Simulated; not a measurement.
One input on several machines: HSE06, GaSe (R3m), atoms displaced at random by about 0.04 Å along each cell vector

Program: an electronic-structure code. No other job shared the machine, and each run was timed once from launch to exit. Hardware: a node with four NVIDIA GB300 Max-Q cards and 144 Grace (Neoverse V2) cores; a node with four NVIDIA GB200 cards and 144 Grace (Neoverse V2) cores; a node with eight NVIDIA H100 80GB cards and 96 AMD EPYC 7R13 cores. Times and memory are rounded to two significant figures, and ratios are formed from the unrounded values. A row is a single run, so small differences between rows aren't established. System services beside the runs took up to 6 cores (rounded up). Runs with a thread on every core shared the cores with them. Precision is the program's default, which can work at lower precision in parts of a run. Card memory is the largest of readings taken every 0.4 s, so short peaks can be missed, and it isn't given for runs under about 3 s. It shows what a run took, which needn't be the least that it can run in: the program holds more work at once where threads and free memory allow.

Commands are shown without the flags for output files and display.

The PAW files were made with PBE. For this functional the program regenerates the frozen cores at set-up.

```
atoms                                                              : 4
valence electrons                                                  : 58
cell volume                                                        : 107.4 Å³
cutoff (chosen by the program)                                     : 420 eV
k mesh                                                             : 6×6×6
k points solved                                                    : 112
symmetry operations used (translations within a supercell counted) : 1
plane waves at Γ                                                   : 2111
dense FFT grid                                                     : 27×27×60
bands at the start                                                 : 35
spin                                                               : none
first density                                                      : atoms corrected by the program's trained network
```

Input:

```yaml
crystal:
  lattice:
    - [1.887090, 1.089512, 8.704699]
    - [-1.887090, 1.089512, 8.704699]
    - [0.000000, -2.179024, 8.704699]
  atoms:
    - { symbol: Ga, position: [0.950402, 0.943657, 0.953850] }
    - { symbol: Ga, position: [0.049049, 0.050377, 0.050856] }
    - { symbol: Se, position: [0.235963, 0.239804, 0.240275] }
    - { symbol: Se, position: [0.420786, 0.420625, 0.432868] }
kpoints:
  mp_grid: { grid: [6, 6, 6] }
hamiltonian:
  xc: hse06
scf:
  occupations: { method: fixed }
  eigensolver: { kind: davidson }
  mixing: { algorithm: broyden, beta: 0.1, ndim: 16 }
```

The log of this input tells: exchange on 18×18×40 points. «exchange on a×b×c points»: exact exchange forms its pair densities on this grid and not on the dense one, without the augmentation charges, which are treated apart.

```
                  machine share                                           command  wall time  SCF clock  outside it  CPU time  SCF iterations  exchange cycles  threads  the cards share  host memory (GiB)  fullest card (GiB)           remarks
                      1 × GB200  dft run input.yaml --backend cuda --devices 1      7.4 s      5.3 s       2.1 s      70 s              19                2       72                                 3.4                  22  band table 1.9 s
                      1 × GB300  dft run input.yaml --backend cuda --devices 1       13 s       11 s       2.1 s      84 s              19                2       72                                 3.8                  23  band table 2.3 s
1 × H100 (the program's choice)              dft run input.yaml --backend cuda       10 s      7.2 s       3.0 s      54 s              19                2       48                                 2.8                  21  band table 2.3 s
                      2 × GB200  dft run input.yaml --backend cuda --devices 2      8.4 s      5.1 s       3.3 s      82 s              19                2     2×72         k points                4.1                  20  band table 1.6 s
                      2 × GB300  dft run input.yaml --backend cuda --devices 2       12 s      9.1 s       2.9 s      83 s              19                2     2×72         k points                4.7                  20  band table 2.4 s
```

The SCF clock is the program's own. It runs from the start of the first SCF loop to the final result and holds forces, stress, later SCFs and response steps. Outside it lie start-up, exit and the set-up ahead of the first loop, which depends on the cell and the method.

SCF iterations are those that the program logged, summed over all steps and exchange cycles of a run; an SCF made in search of a lower state can go uncounted. A hybrid's count includes the PBE SCF that it starts from.

«band table a s»: behind the SCF the program solved its bands further for a band table, asked for or not, which took a s of the SCF clock (told where that is 5 % of it or more). Threads written as a×b are a pools of b host workers, as the log lists them; the log's own count of threads can differ.

The machines don't compute alike at the default precision: the logs show emulated matrix products on GB200 and GB300, and some doubles held as pairs of floats on GB300.

The runs on cards also kept host threads busy (see the CPU time), so differences between cards can come from their hosts too.

Among these rows the slowest by wall time (1 × GB300) takes 1.7 times as long as the fastest (1 × GB200). Up to 39 % of a wall time lies outside the SCF clock (2 × GB200), so the wall times show the speed at the clocked work only in part. On the SCF clock alone the slowest (1 × GB300) takes 2.1 times as long as the fastest (2 × GB200, with 1 × GB200 within 5 %).

The gap on the SCF clock between 2 × GB300 and 2 × GB200 (9.1 s against 5.1 s) wasn't traced.

The gap on the SCF clock between 1 × GB300 and 1 × GB200 (11 s against 5.3 s) lies mostly in the eigensolver (5.9 s against 2.5 s). Its cause wasn't traced.

**Question.** How long does the same input take on 4 × GB200 (dft run input.yaml --backend cuda --devices 4)?

**Answer.** 9.9 s, in 19 SCF iterations, 1.3 times the time on 1 × GB200; peak host memory 5.5 GiB, 18 GiB on the fullest card. Of the wall time 5.2 s is on the SCF clock and 4.7 s outside. On the SCF clock alone it is 0.97 times that on 1 × GB200 (5.2 s against 5.3 s). It made 2 exchange cycles. The cards share k points, with 4 pools of 36 host workers by the log's list (its own count of threads can differ). Remarks: band table 1.7 s.
